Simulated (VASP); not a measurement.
Runs of VASP 6.6.1 on TiPt. Symmetry: Pm-3m, No. 221, cubic system. The conventional cell has a = 3.192 Å, b = 3.192 Å, c = 3.192 Å, α = 90.00°, β = 90.00°, γ = 90.00°. Around Pt (site symmetry m-3m) lie 8 Ti at 2.76 Å. Around Ti (site symmetry m-3m) lie 8 Pt at 2.76 Å. 

```csv
task,level,potentials or basis,spin,cell,k mesh,smearing,further INCAR settings,optimiser,other keys,mesh quality,gap on the mesh (eV),pressure (GPa)
band structure,r2SCAN,"VASP PAW PBE potentials, release 64 (Pt, Ti_sv)",off,as given,5 × 5 × 5,tetrahedron,ALGO = Normal; EDIFF = 1e-06,-,ISMEAR = -5; SIGMA = 0.02; k = 5 × 5 × 5,coarse,-,(a)
relaxation of the atoms,revPBE,"VASP PAW PBE potentials, release 54 (Pt, Ti_sv)",off,"atoms relaxed from: atoms moved at random, drawn with an rms of 0.02 Å",8 × 8 × 8,methfessel-paxton 0.1 eV,ALGO = Fast; EDIFF = 1.00e-06,BFGS,-,not flagged,none,0.5
single point,PBE,"VASP PAW PBE potentials, release 64 (Pt, Ti_pv)",off,as given,8 × 8 × 8,gaussian 0.05 eV,ALGO = Normal; EDIFF = 1.00e-06,-,-,not flagged,none,-2.2
band structure,r2SCAN,"VASP PAW PBE potentials, release 64 (Pt, Ti_sv)",off,as given,6 × 6 × 6,fermi-dirac 0.05 eV,ALGO = Normal; EDIFF = 1e-06,-,-,not flagged,-,-5.5
band structure,r2SCAN,"VASP PAW PBE potentials, release 64 (Pt, Ti_sv)","SOC, no magnetisation",as given,6 × 6 × 6,fermi-dirac 0.05 eV,ALGO = Normal; EDIFF = 1e-06,-,-,not flagged,-,-5.6
```

Alike in all rows: cutoff (eV) 520.

Problem. Fill in the values left out.

Solution. (a) -3.4.

Caveats: some runs use coarse meshes; the PAW data sets were made with another functional, which shifts forces and pressure a little (some runs); spin-orbit coupling is left out, which moves the levels of the heavy elements (some runs); tetrahedron occupations give inexact forces and stress in metals (some runs).

A k mesh can miss the band edges, and rows without SOC leave out spin-orbit coupling on Pt.

A gap of «none» marks a metal or a gap under the smearing width.

The runs don't all hold the same shells in valence.

Wall times with 2 atoms in the input: PBE single point, 15 s; r2SCAN band structure (2 runs), 42 to 44 s each; r2SCAN band structure with spin-orbit coupling, 3.9 min; revPBE relaxation, 5.1 min. They ran on one MPI rank of AMD EPYC 9R45 (Zen 5) or Intel Xeon Platinum 8488C (Sapphire Rapids). The times give a sense of scale, and aren't a controlled comparison. The hosts were shared, so the times are rough.
